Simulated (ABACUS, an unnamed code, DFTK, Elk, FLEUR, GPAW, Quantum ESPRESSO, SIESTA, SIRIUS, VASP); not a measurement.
**One calculation of KF, 12 ways**

```
CELL_PARAMETERS angstrom
0.00000 2.67185 2.67185
2.67185 0.00000 2.67185
2.67185 2.67185 0.00000
ATOMIC_POSITIONS crystal
K 0.00000 0.00000 0.00000
F 0.50000 0.50000 0.50000
```

Alike in all runs: task equation of state; functional PBE; k mesh 9 × 9 × 9; occupations fermi-dirac, width 0.05 eV; no spin polarisation; no spin-orbit coupling.

| program and potentials | plane-wave cutoff (eV) | notes | equilibrium volume (Å³/atom) | bulk modulus (GPa) |
| --- | --- | --- | --- | --- |
| SIRIUS, PseudoDojo 0.4.1 PBE standard (scalar relativistic) | 1152 | - | 19.86 | 29.0 |
| SIRIUS, all-electron FP-LAPW, apw+lo standard | - | - | 19.89 | 29.0 |
| VASP, PBE PAW files F, K_sv, 520 eV | 520 | - | 20.05 | 28.8 |
| GPAW, GPAW PAW data sets (gpaw-data 1.2.1) | 800 | - | 19.89 | 30.9 |
| Quantum ESPRESSO, SSSP 1.3 efficiency PBE | 816 | - | 19.91 | 29.0 |
| unnamed code, all-electron LAPW, scalar-relativistic | - | - | 19.91 | 29.0 |
| SIESTA, files PseudoDojo sr-pbe-0.4.1-standard, DZP (energy shift 0.003 Ry; two zetas on semicore shells; d shell added on K) | - | atomic basis | 19.56 | 33.3 |
| ABACUS, PseudoDojo NC SR 0.4.1 PBE standard, plane waves | 1143 | - | 19.86 | 29.1 |
| FLEUR, all-electron, FLAPW | - | - | 19.90 | 29.4 |
| Elk, all-electron APW+lo, large basis | - | - | 19.91 | 29.0 |
| DFTK, PseudoDojo SR PBE 0.4.1 standard (PBE) | 1143 | - | 19.86 | 29.1 |
| unnamed code, unnamed-code PAW (earlier soft set) | 420 | - | 19.91 | 29.0 |

The equilibrium volume spans 19.56 (SIESTA, files PseudoDojo sr-pbe-0.4.1-standard, DZP (energy shift 0.003 Ry; two zetas on semicore shells; d shell added on K)) to 20.05 Å³/atom (VASP, PBE PAW files F, K_sv, 520 eV), with all-electron results at 19.89 to 19.91. The bulk modulus spans 28.8 (VASP, PBE PAW files F, K_sv, 520 eV) to 33.3 GPa (SIESTA, files PseudoDojo sr-pbe-0.4.1-standard, DZP (energy shift 0.003 Ry; two zetas on semicore shells; d shell added on K)), with all-electron results at 29.0 to 29.4. The bulk modulus of GPAW, GPAW PAW data sets (gpaw-data 1.2.1); SIESTA, files PseudoDojo sr-pbe-0.4.1-standard, DZP (energy shift 0.003 Ry; two zetas on semicore shells; d shell added on K) lies far from the others; the cause wasn't traced. Rows in atomic bases carry the error of their basis and grid, which can be large.

The functional is the same throughout but for its coding, so the spread measures potentials, basis and numerics; runs on potential files found faulty are left out.

Timing (inputs of 2 atoms): PBE equation of state in the unnamed code (2 runs), 7.3 to 38 s each on one thread. The hosts were shared, so the times are rough. The unnamed code was a development build. The version of Quantum ESPRESSO was 7.5.
